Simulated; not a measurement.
# Al2O3: tests of the settings

One table from this session's results is given with a row withheld; the runs are named, their logs left out.

Method: DFT LDA, scalar-relativistic, plane waves, PAW.

### The structure to begin with

It takes space group R3m (No. 160, trigonal). Conventional cell: a = 3.002 Å, b = 3.002 Å, c = 17.300 Å, α = 90.00°, β = 90.00°, γ = 120.00°. Al (site symmetry 3m) has 6 O at 1.96 to 1.98 Å in its first shell of neighbours. Al (site symmetry 3m) is surrounded by 5 O at 1.73 to 1.96 Å. O (site symmetry 3m) has 3 Al at 1.73 Å in its first shell of neighbours. O (site symmetry 3m) has 4 Al at 1.92 to 1.98 Å in its first shell of neighbours. O (site symmetry 3m) is surrounded by 4 Al at 1.96 Å.

Structure file:

```
CELL_PARAMETERS angstrom
1.50084 0.86651 5.76671
-1.50084 0.86651 5.76671
0.00000 -1.73302 5.76671
ATOMIC_POSITIONS crystal
Al 0.80706 0.80706 0.80706
Al 0.30674 0.30674 0.30674
O 0.97183 0.97183 0.97183
O 0.41788 0.41788 0.41788
O 0.19349 0.19349 0.19349
```

Source of the structure: the Materials Project (structure only). It is taken as it stands there.

### The base run, which the others are set against

File input.yaml:

```yaml
crystal:
  lattice:
    - [1.500843248, 0.8665122532, 5.76671378]
    - [-1.500843248, 0.8665122532, 5.76671378]
    - [0.0, -1.7330245065, 5.76671378]
  atoms:
    - { symbol: Al, position: [0.80706128, 0.80706128, 0.80706128] }
    - { symbol: Al, position: [0.30673961, 0.30673961, 0.30673961] }
    - { symbol: O, position: [0.97182741, 0.97182741, 0.97182741] }
    - { symbol: O, position: [0.41787587, 0.41787587, 0.41787587] }
    - { symbol: O, position: [0.19349481, 0.19349481, 0.19349481] }
basis:
  ecutwfc: 420
kpoints:
  mp_grid: { grid: [12, 12, 12] }
hamiltonian:
  xc: lda
scf:
  occupations: { method: gaussian, width: 0.02 }
output:
  forces: true
  stress: true
  eigenvalues: true
  populations: true
  write_density: true
  write_potential: true
  elf: true
  volumetric_format: npy
```

It was run beforehand and gave: -539.8681 eV/atom at zero smearing, pressure -3.91 GPa, largest force 0.019 eV/Å, gap on the mesh 4.22 eV, in 6 SCF cycles and 9.3 s.

The first run:

File input.yaml:

```yaml
crystal:
  lattice:
    - [1.500843248, 0.8665122532, 5.76671378]
    - [-1.500843248, 0.8665122532, 5.76671378]
    - [0.0, -1.7330245065, 5.76671378]
  atoms:
    - { symbol: Al, position: [0.80706128, 0.80706128, 0.80706128] }
    - { symbol: Al, position: [0.30673961, 0.30673961, 0.30673961] }
    - { symbol: O, position: [0.97182741, 0.97182741, 0.97182741] }
    - { symbol: O, position: [0.41787587, 0.41787587, 0.41787587] }
    - { symbol: O, position: [0.19349481, 0.19349481, 0.19349481] }
basis:
  ecutwfc: 420
kpoints:
  mp_grid: { grid: [1, 1, 1] }
hamiltonian:
  xc: lda
scf:
  occupations: { method: gaussian, width: 0.02 }
output:
  forces: true
  stress: true
  eigenvalues: true
```

Run with:

```
$ dft run input.yaml --threads 1 --pin off --max-ram 2560MiB --backend cpu --events-out ev --progress --plain --runs-dir out
```

Steps of the session up to this table: K-point mesh: 1×1×1; K-point mesh set to 3×3×3; K-point mesh set to 6×6×6; K-point mesh: 18×18×18.

One table of the session follows, with a row left open; its other results are not shown here.

It belongs to the step «The sweep of the k-point mesh side by side». 

| mesh | ΔE (meV/atom) | pressure (GPa) | largest change of a force component (eV/Å) | gap on the mesh (eV) |
| --- | --- | --- | --- | --- |
| 1×1×1 | ? | ? | ? | ? |
| 3×3×3 | 14.4 | -3.84 | 0.039 | 4.207 |
| 6×6×6 | 0.02 | -3.92 | 0.000 | 4.217 |
| 12×12×12 | 0.00 | -3.91 | 0.000 | 4.217 |
| 18×18×18 | 0.00 | -3.91 | 0.000 | 4.217 |

Q: Estimate the row for 1×1×1 from the others.

**Answer.** ΔE (meV/atom): 2745; pressure (GPa): 26.82; largest change of a force component (eV/Å): 1.946; gap on the mesh (eV): 3.435. In the column «ΔE (meV/atom)» it is the highest.

Cost: 6 of the runs behind this (LDA single point; inputs of 5 atoms) took 0.32 to 40 s of wall time each (median 1.1 s), on one thread of Intel Xeon 6975P-C (Granite Rapids) or Intel Xeon at 2.5 GHz (Skylake/Cascade Lake). The hosts were shared with other jobs. The program was a development build.
